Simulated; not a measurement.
**Property card for CaH2O2**

All numbers below come from an electronic-structure code, DFT PBE+D3(BJ), scalar-relativistic, plane waves, PAW.

Settings: cutoff 420 eV, Γ-centred mesh 6×6×6 on the computed 5-atom cell, Gaussian smearing of 0.02 eV; no spin polarisation.

The structure is relaxed at this level of theory with its symmetry kept. Whether it is the stable form of this composition wasn't checked.

```cif
data_structure
_symmetry_space_group_name_H-M 'P-3m1'
_symmetry_Int_Tables_number 164
_cell_length_a 3.5861
_cell_length_b 3.5861
_cell_length_c 4.7786
_cell_angle_alpha 90.000
_cell_angle_beta 90.000
_cell_angle_gamma 120.000
_cell_volume 53.22
loop_
_atom_site_label
_atom_site_type_symbol
_atom_site_symmetry_multiplicity
_atom_site_Wyckoff_symbol
_atom_site_fract_x
_atom_site_fract_y
_atom_site_fract_z
_atom_site_occupancy
Ca1 Ca 1 a 0.00000 0.00000 0.00000 1
H1 H 2 d 0.33333 0.66667 0.55730 1
O1 O 2 d 0.33333 0.66667 0.76047 1
```

```
Space group                                                : P-3m1 (No. 164)
Volume per atom                                            : 10.64 Å³
Kohn–Sham band gap                                         : 4.33 eV
Löwdin character of the top 1 eV of the valence band       : O 2p 95 %
Löwdin character of the lowest 1 eV of the conduction band : Ca 4s 39 %, H 1s 22 %, O 2s 20 %, O 2p 10 %, unprojected 9 %
Bader charges (e)                                          : Ca (1 in the cell) 1.58, H (2 in the cell) 0.54, O (2 in the cell) -1.33
```

Cost: 1 run of about 0.91 core-minutes, on AMD EPYC 7B13 (Zen 3) (shared hosts).